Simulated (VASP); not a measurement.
# W2C: single point with PBE

Crystal: W2C.

```
W C
1.0
     3.06096    0.00000    0.00000
    -1.53048    2.65087    0.00000
     0.00000    0.00000    4.68244
W C
2 1
Cartesian
  1.5305 0.8836 3.4978
  0.0000 1.7672 1.1846
  0.0000 0.0000 0.0000
```

The cell comes from a database or a generator and needn't be the stable form of this composition.

The cell isn't the ideal one: Nb -> W on all its sites, cell and atoms relaxed.

```
Program             : VASP 6.6.1
Task                : single point
Functional          : PBE
Potentials or basis : VASP PAW PBE potentials, release 64 (W_sv, C)
Cutoff              : 520 eV
k mesh              : 9 × 9 × 4
Occupations         : gaussian, width 0.1 eV
Spin                : no spin polarisation
```

- Pressure: 0.8 GPa
- Largest force: 0.030 eV/Å
- Band gap on the k mesh: none (metal or under the smearing width)

Forces on the atoms (eV/Å):
```
W    0.000  0.000 -0.030
W    0.000  0.000  0.030
C    0.000  0.000  0.000
```

Levels at points of the mesh, in eV from the Fermi level:
```tsv
k point	band 14	band 15	band 16	band 17	band 18	band 19
(0.00, 0.00, 0.00)	-1.49	-1.35	-1.35	-1.04	-1.04	0.59
(0.00, 0.00, 0.50)	-2.84	-2.28	-2.28	1.04	1.04	1.66
```

It took 17 s on 1 thread of Intel(R) Xeon(R) Platinum 8488C (Sapphire Rapids), on a shared host, peak memory 0.17 GiB.

Spin-orbit coupling is left out, which matters for the levels of W.
